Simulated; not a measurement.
The calculation used an electronic-structure code, DFT PBE, scalar-relativistic, plane waves, PAW. Settings: cutoff 420 eV, Γ-centred meshes spaced at most about 0.3 Å⁻¹, and about 0.25 Å⁻¹ or finer for metals (2π included), Gaussian smearing. No spin polarisation.

All energies are static (0 K, no zero-point motion).

Question: Which of these relaxed structures of NaAu2 is the lowest in energy?
A.

```cif
data_structure
_symmetry_space_group_name_H-M 'Fd-3m:1'
_symmetry_Int_Tables_number 227
_cell_length_a 7.9409
_cell_length_b 7.9409
_cell_length_c 7.9409
_cell_angle_alpha 90.000
_cell_angle_beta 90.000
_cell_angle_gamma 90.000
_cell_volume 500.73
loop_
_atom_site_label
_atom_site_type_symbol
_atom_site_symmetry_multiplicity
_atom_site_Wyckoff_symbol
_atom_site_fract_x
_atom_site_fract_y
_atom_site_fract_z
_atom_site_occupancy
Na1 Na 8 b 0.25000 0.75000 0.25000 1
Au1 Au 16 c 0.37500 0.12500 0.37500 1
```

B.

```cif
data_structure
_symmetry_space_group_name_H-M 'R-3m:H'
_symmetry_Int_Tables_number 166
_cell_length_a 2.9638
_cell_length_b 2.9638
_cell_length_c 22.4076
_cell_angle_alpha 90.000
_cell_angle_beta 90.000
_cell_angle_gamma 120.000
_cell_volume 170.46
loop_
_atom_site_label
_atom_site_type_symbol
_atom_site_symmetry_multiplicity
_atom_site_Wyckoff_symbol
_atom_site_fract_x
_atom_site_fract_y
_atom_site_fract_z
_atom_site_occupancy
Na1 Na 3 a 0.00000 0.00000 0.00000 1
Au1 Au 6 c 0.00000 0.00000 0.22296 1
```

Answer: A. The other, B, lies 262 meV/atom higher. Forms: A cubic Laves (C15) type, Fd-3m; B R-3m. Counting all near atoms (those within 1.25 times the shortest distance at each site; a plus sign parts nearer from farther groups): A has Na 16, Au 6+6; B has Na 12, Au 12. Origin: A, reached from a cell as deposited in COD, among other starts; B, invented.

Spin–orbit coupling, which can matter for Au, is left out. Cells relaxed within their symmetry can be saddle points. Some types were kept out of the candidates beforehand, so the set may lack a known form.
